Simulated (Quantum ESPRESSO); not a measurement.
Runs of Quantum ESPRESSO 7.5 on CuF2. It takes space group P4/mmm (No. 123, tetragonal). The conventional cell has a = 3.747 Å, b = 3.747 Å, c = 3.607 Å, α = 90.00°, β = 90.00°, γ = 90.00°. Cu (site symmetry 4/mmm) has 4 F at 1.87 Å as nearest neighbours. Around F (site symmetry mmm) lie 2 Cu at 1.87 Å. The cell comes from a database or a generator and needn't be the stable form of this composition.

| task | level | potentials or basis | cell | k mesh | cutoff (eV) | symmetry | SCF threshold | form of the LDA correlation | gap on the mesh (eV) | pressure (GPa) |
| --- | --- | --- | --- | --- | --- | --- | --- | --- | --- | --- |
| band structure | r2SCAN | SG15 PBE 1.2 | as given | 5 × 5 × 5 | 1197 | off | 1e-08 Ry | - | none | (a) |
| single point | PBEsol | GBRV 1.5 PBEsol | atoms moved at random, drawn with an rms of 0.05 Å | 7 × 7 × 7 | 762 | - | 6e-10 Ry | - | none | -2.5 |
| single point | PBEsol | GBRV 1.5 PBEsol | as given | 7 × 7 × 7 | 762 | - | 6e-10 Ry | - | none | -3.0 |
| band structure | PBEsol | GBRV 1.5 PBEsol | as given | 7 × 7 × 7 | 762 | - | 6e-10 Ry | - | none | -3.0 |
| band structure | LDA | GBRV 1.5 LDA | as given | 7 × 7 × 7 | 762 | - | 6e-10 Ry | PZ81 | none | -6.5 |

Alike in all rows: no spin polarisation; smearing fermi-dirac 0.05 eV.

Question: Fill in the values left out.

Answer: (a) -3.1.

Caveats: an odd number of electrons without spin polarisation forces a metal; a magnetic or distorted state may lie lower; the run has no spin polarisation; semilocal functionals often make such compounds metallic where correlation or magnetic order opens a gap, which also shifts bond lengths; the potentials were made for another functional, which shifts forces and pressure (some runs).

A gap of «none» marks a metal or a gap under the smearing width.

Wall times with 3 atoms in the input: LDA band structure, 16 s; PBEsol band structure, 16 s; PBEsol single point (2 runs), 11 to 25 s each; r2SCAN band structure, 2 min. They ran on 2 MPI ranks of AMD EPYC 9R45 (Zen 5). Each time covers all that its run computed. The hosts were shared, so the times are rough.
